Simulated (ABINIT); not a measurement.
Crystal: Sr3SnO.

```
Sn Sr O
1.0
     5.12000    0.00000    0.00000
     0.00000    5.12000    0.00000
     0.00000    0.00000    5.12000
Sn Sr O
1 3 1
Direct
  0.00000 0.00000 0.00000
  0.50000 0.50000 0.00000
  0.50000 0.00000 0.50000
  0.00000 0.50000 0.50000
  0.50000 0.50000 0.50000
```

Base run:

* Program: ABINIT 10.8.3 (patched build)
* Functional: revPBE
* Potentials or basis: JTH PAW PBE v2.0 sp
* Cutoff: 626 eV
* k mesh: 5 × 5 × 5
* Occupations: fermi-dirac, width 0.05 eV
* Spin: no spin polarisation

Its results: band gap on the k mesh none (metal or under the smearing width); pressure 2.7 GPa.

Task: After a change of settings the same cell gave: band gap on the k mesh none (metal or under the smearing width); pressure -0.8 GPa. Which change was it?
A. functional from revPBE to WC
B. functional from revPBE to LDA-Teter; potentials or basis from JTH PAW PBE v2.0 sp to JTH PAW LDA v2.0 sp
C. functional from revPBE to LDA-PZ; potentials or basis from JTH PAW PBE v2.0 sp to JTH PAW LDA v2.0 sp
D. potentials or basis from JTH PAW PBE v2.0 sp to JTH PAW PBE v2.0; valence electrons from 40 to 50

Result: A.

WC binds more tightly than revPBE, so the same cell stands under less pressure.

Caveats: the PAW data sets were made with another functional, which shifts forces and pressure a little; spin-orbit coupling is left out, which moves the levels of the heavy elements; this set keeps more shells in the core, which shifts pressures and gaps.

Runs at the PBE level aren't shown here.

Timing: 7 timed runs behind this (inputs of 5 atoms) needed 2.6 to 9.2 min of wall time each (median 2.9 min), on one thread of Arm Neoverse V1. Among them: LDA band structure, 2.6 min; LDA-PZ band structure, 2.6 min; WC band structure, 2.9 min; LDA-Teter band structure, 2.9 min; revPBE band structure (2 runs), 3.1 to 6 min each. Launch command: `abinit run.abi > log 2>&1`. This isn't a like-for-like benchmark. The hosts were shared, so the times are rough.
